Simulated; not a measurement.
Input and command of a calculation (plane waves; scalar-relativistic PAW potentials unless the input names others):

```yaml
crystal:
  lattice:
    - [4.2031541121, -4.2031541121, 0.0]
    - [4.2031541121, 4.2031541121, 0.0]
    - [0.0, 0.0, 5.9608999725]
  atoms:
    - { symbol: Al, position: [0.0, 0.0, 0.0] }
    - { symbol: Al, position: [0.5, 0.5, 0.0] }
    - { symbol: In, position: [0.0, 0.5, 0.5] }
    - { symbol: In, position: [0.5, 0.0, 0.5] }
    - { symbol: As, position: [0.25, 0.75, 0.2282221363] }
    - { symbol: As, position: [0.75, 0.25, 0.2282221363] }
    - { symbol: As, position: [0.25, 0.25, 0.7717778637] }
    - { symbol: As, position: [0.75, 0.75, 0.7717778637] }
basis:
  ecutwfc: 420
kpoints:
  mp_grid: { grid: [6, 6, 6], kspacing: 0.3 }
hamiltonian:
  xc: pbe
scf:
  occupations: { method: gaussian, width: 0.01 }
  max_iter: 60
output:
  forces: true
  eigenvalues: true
  stress: true
```

```bash
dft run input.yaml --threads 1 --pin off --max-ram 2560MiB --backend cpu --events-out ev --progress --plain --runs-dir out
```

**Question.** What will the program do with this input?

**Answer.** The program refuses it, because of a mesh typed together with a spacing (kpoints.mp_grid.kspacing: not typed → 0.3). Without that key it is accepted.

Abridged log:
```
Error: invalid value for `kpoints.mp_grid.kspacing`: mutually exclusive with `grid` — set one or the other
```